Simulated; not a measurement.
A crystal relaxed with r2SCAN has space group P2_13 (No. 198) and a = 4.758 Å.

```
atom  site       x       y       z
  Xx    4a  0.1645  0.3355  0.6645
  Os    4a  0.8764  0.6236  0.3764
```

r2SCAN gives an indirect gap of 0.62 eV, from Γ–X (0.55 of the way from Γ) to k = (0, -0.083, 0.385); the least direct gap is 0.67 eV at Γ–X (0.67 of the way from Γ). HSE06 gives an indirect gap of 1.15 eV, from Γ–X (0.55 of the way from Γ) to k = (0, -0.083, 0.385); the least direct gap is 1.20 eV at Γ–X (0.67 of the way from Γ). The PBE0 gap is indirect, 1.83 eV (Γ–X (0.55 of the way from Γ) to k = (0, -0.083, 0.385)), below the direct gap of 1.88 eV at Γ–X (0.67 of the way from Γ). Meshes: r2SCAN 6×6×6, HSE06 4×4×4, PBE0 4×4×4. r2SCAN's ε∞ is 21.0 in all directions.

Q: Which element is Xx?
A. C
B. Si
C. Ge
D. Sn

A: B. Xx is Si: OsSi (P2_13) from a database structure. Si has 7 Os at 2.37–2.77 Å; Os has 7 Si at 2.37–2.77 Å.

(Simulation; spin polarisation is off.)

No spin-orbit coupling is included; it can move band edges with weight on the heavy atoms by tenths of an eV.

Where an edge lies off the special points, it is a point of the mesh or the k point where a search put PBE's edge or least direct gap, reused for the other functionals, whose own edges may lie a little apart.

Coordinates of k points refer to the reciprocal vectors of the primitive cell of the runs.

The meshes of the hybrids are coarse, so their gaps aren't converged to the digits shown.

Time and hardware: 8 timed runs behind this (inputs of 8 atoms) needed 5.5 to 85 s of wall time each (median 28 s), on 2 threads of AMD EPYC 7R13 (Zen 3), plus one NVIDIA H100 GPU for 2 of the runs. For example: PBE band structure, 10 s on 2 threads; HSE06 single point, 85 s on one NVIDIA H100 GPU, with 2 threads. The times give a sense of scale, and aren't a controlled comparison. The hosts were shared, and the program was a development build.
